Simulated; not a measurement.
# Y (P6_3/mmc), one atom moved over a plane

Level of theory: DFT PBE, scalar-relativistic, plane waves, PAW. Cutoff 420 eV, Γ-centred 18×18×8 k-points, Gaussian smearing of 0.15 eV. No spin polarisation. Energies are free energies at this smearing, counted from the undisturbed cell; pressure is positive in compression.

Reference structure (as given, not relaxed at this level; it stands at -0.4 GPa):

```xyz
2
Lattice="3.6515 0.0000 0.0000 -1.8257 3.1623 0.0000 0.0000 0.0000 5.7474" Properties=species:S:1:pos:R:3 pbc="T T T"
Y     0.0000    2.1082    1.4368
Y     1.8257    1.0541    4.3106
```

Atom 1 (Y) is moved by p along (0.000, 1.000, 0.000) and q along (0.000, 0.000, 1.000) (Å), all else fixed. Points are written (p, q).

p was sampled at -0.200, -0.100, 0.000, 0.100, 0.200 and q at -0.200, -0.100, 0.000, 0.100, 0.200.

Q: Where on the computed points is the energy highest, and how high?

A: At (0.200, -0.200), (0.200, 0.200): 0.09 eV/cell.

Q: Away from (0, 0), which computed point is lowest?

A: (-0.100, 0.000): 0.01 eV/cell.

The map, in eV/cell:

```csv
p \ q,-0.200,-0.100,0.000,0.100,0.200
-0.200,0.09,0.04,0.02,0.04,0.09
-0.100,0.07,0.02,0.01,0.02,0.07
0.000,0.07,0.02,0.00,0.02,0.07
0.100,0.07,0.02,0.01,0.02,0.07
0.200,0.09,0.04,0.02,0.04,0.09
```

Timing: 15 of the runs behind this (PBE single point; inputs of 2 atoms) needed 6.7 to 30 s of wall time each (median 16 s), on one thread of Arm Neoverse V1 or virtual AMD Turin (Zen 5). Launch command: `dft run input.yaml --threads 1 --pin off --max-ram 2560MiB --backend cpu --events-out ev --progress --plain --runs-dir out`. The hosts were shared, so the times are rough. The program was a development build.
